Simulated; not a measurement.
CaMg₂Bi₂ at several levels of theory

One geometry, relaxed with PBE, and single points on it; plane waves with PAW potentials, scalar-relativistic unless the row names spin-orbit coupling. No spin polarisation. Meshes are on the primitive cell of 5 atoms. Gaps are the least over mesh and band path; pressure is positive in compression. Smearing is Gaussian, 0.02 eV.

```yaml
crystal:
  lattice:
    - [4.78989, 0.00000, 0.00000]
    - [-2.39494, 4.14816, 0.00000]
    - [0.00000, 0.00000, 7.73074]
  atoms:
    - { symbol: Ca, position: [0.00000, 0.00000, 0.00000] }
    - { symbol: Mg, position: [0.33333, 0.66667, 0.62797] }
    - { symbol: Mg, position: [0.66667, 0.33333, 0.37203] }
    - { symbol: Bi, position: [0.33333, 0.66667, 0.23950] }
    - { symbol: Bi, position: [0.66667, 0.33333, 0.76050] }
```

```csv
level,cutoff (eV),k mesh,gap (eV),pressure (GPa),rough cost with bands (core-min)
PBE,420,9×9×6,0.44,0.0,2
```

What do r2SCAN, PBE with spin-orbit coupling, PBEsol give on the same cell?

```json
{"level": "r2SCAN", "cutoff (eV)": "500", "k mesh": "9×9×6", "gap (eV)": "1.04", "pressure (GPa)": "-0.8", "rough cost with bands (core-min)": "3"}
{"level": "PBE with spin-orbit coupling", "cutoff (eV)": "420", "k mesh": "9×9×6", "gap (eV)": "0.04", "pressure (GPa)": "0.0", "rough cost with bands (core-min)": "6"}
{"level": "PBEsol", "cutoff (eV)": "420", "k mesh": "9×9×6", "gap (eV)": "0.39", "pressure (GPa)": "-1.4", "rough cost with bands (core-min)": "2"}
```

Spin-orbit coupling is left out except in a row that names it, which matters for the bands of heavy elements.

Hardware used for the timed runs behind this: one thread of Arm Neoverse V1. The hosts were shared with other jobs. The program was a development build.
